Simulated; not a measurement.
The elements of this relaxed crystal are hidden behind letters.

```
lattice vectors (Å)
   5.3893    0.0000    0.0000
   0.0000    5.3893    0.0000
   0.0000    0.0000    5.3893
fractional positions
X 0.5000 0.0000 0.0000
X 0.0000 0.0000 0.5000
X 0.0000 0.5000 0.0000
X 0.5000 0.5000 0.5000
Z 0.0802 0.4198 0.5802
Z 0.4198 0.5802 0.0802
Z 0.5802 0.0802 0.4198
Z 0.9198 0.9198 0.9198
Z 0.0802 0.0802 0.0802
Z 0.4198 0.9198 0.5802
Z 0.5802 0.4198 0.9198
Z 0.9198 0.5802 0.4198
```

All numbers below come from DFT PBE, scalar-relativistic, plane waves, PAW. The final run on the 12-atom cell used 420 eV, a Γ-centred 6×6×6 mesh, 0.02 eV smearing and no spin polarisation.

```
Space group                               : Pa-3 (No. 205)
Conventional cell                         : a = 5.389 Å
Volume per atom                           : 13.04 Å³
Density                                   : 6.13 g/cm³
Energy over the elements                  : −0.519 eV/atom
Gap on the 6×6×6 mesh of the 12-atom cell : 1.28 eV
```

Energies are uncorrected and count from the elements' standard states at the same level.

**Question.** X is a d-block element of period 5 and Z is a p-block element of period 2. Which elements are they?

**Answer.** X = Cd, Z = O, so the formula is CdO2, here in the pyrite type. Density times volume gives a mean mass of 6.13 × 13.04/1.6605 = 48.1 u per atom, and this set has 48.1 u. Cd is surrounded by 6 O at 2.34 Å; around O lie 1 O at 1.50 Å and 3 Cd at 2.34 Å. Other sets within the hints have nearly the same mass, so mass alone doesn't settle it; this one was computed.

Kohn–Sham gaps at this level usually fall short of measured ones. A later test with randomly moved atoms came back to the same energy, though modes that don't fit the test's cell weren't probed.

Wall time of the runs with 12 atoms in the input, where recorded: PBE single point, 11 s; PBE cell relaxation, 3.4 min. They ran on one thread of AMD EPYC (Zen 3). Launch command: `dft run input.yaml --threads 1 --pin off --max-ram 2560MiB --backend cpu --events-out ev --progress --plain --runs-dir out`. This isn't a like-for-like benchmark. The hosts were shared, so the times are rough. The program was a development build.
